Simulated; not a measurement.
The calculation used DFT PBE, scalar-relativistic, plane waves, PAW. Cutoff 420 eV, Γ-centred meshes of about 0.25 Å⁻¹ or finer for metals and 0.3 Å⁻¹ for insulators (2π included), Gaussian smearing. No spin polarisation.

Relaxed structures of GePt, with energies over the first row. Coordination counts Ge atoms around Pt (those within 1.25 times the shortest such distance or 1.15 times the sum of covalent radii).

| # | form | sites | V (Å³/atom) | coordination | ΔE (meV/atom) |
| --- | --- | --- | --- | --- | --- |
| 1 | P2_13 | Ge 4a; Pt 4a | 16.8 | Pt 6 | 0 |
| 2 | rock salt type, Fm-3m | Ge 4a; Pt 4b | 17.7 | Pt 6 | 98 |

A further structure, relaxed alike:

```
Ge Pt
1.0
     5.81832    0.00000    0.00000
     0.00000    3.75248    0.00000
     0.00000    0.00000    6.18484
Ge Pt
4 4
Cartesian
  1.0865 0.9381 3.6374
  1.8227 2.8144 0.5450
  4.7318 2.8144 2.5474
  3.9957 0.9381 5.6399
  2.8959 0.9381 1.9006
  0.0133 2.8144 4.9931
  2.9225 2.8144 4.2842
  5.8050 0.9381 1.1918
```

Question: Place it among the others.

Answer: It is the lowest, 167 meV/atom below row 1, with space group Pnma (No. 62) and 16.9 Å³/atom; it is of the MnP type. Counting Ge atoms around Pt, this cell and row 1 both have Pt 6. Around Ge lie 6 Pt at 2.51–2.70 Å and 2 Ge at 3.07 Å; around Pt lie 6 Ge at 2.51–2.70 Å and 4 Pt at 2.99–3.03 Å.

Spin–orbit coupling, which can matter for Pt, is left out. With atoms moved at random, the further cell came back. Row 1 and row 2 had no clear such test and can be saddle points. The further cell has the structure into which a cell as deposited in COD relaxes. Some candidate types were left out of the draw beforehand, so a known form may be missing.

Wall-clock times, where recorded: PBE cell relaxation (4 runs, 2 to 8 atoms), 4.6 to 74 s each on one thread; PBE phonon run, 3.3 min on 3 threads. They ran on AMD EPYC 9R45 (Zen 5). Launch command of the longest: `dft run input.yaml --threads 3 --pin off --max-ram 7680MiB --backend cpu --events-out ev --progress --plain --runs-dir out`. This isn't a like-for-like benchmark. The hosts were shared, so the times are rough. The program was a development build.
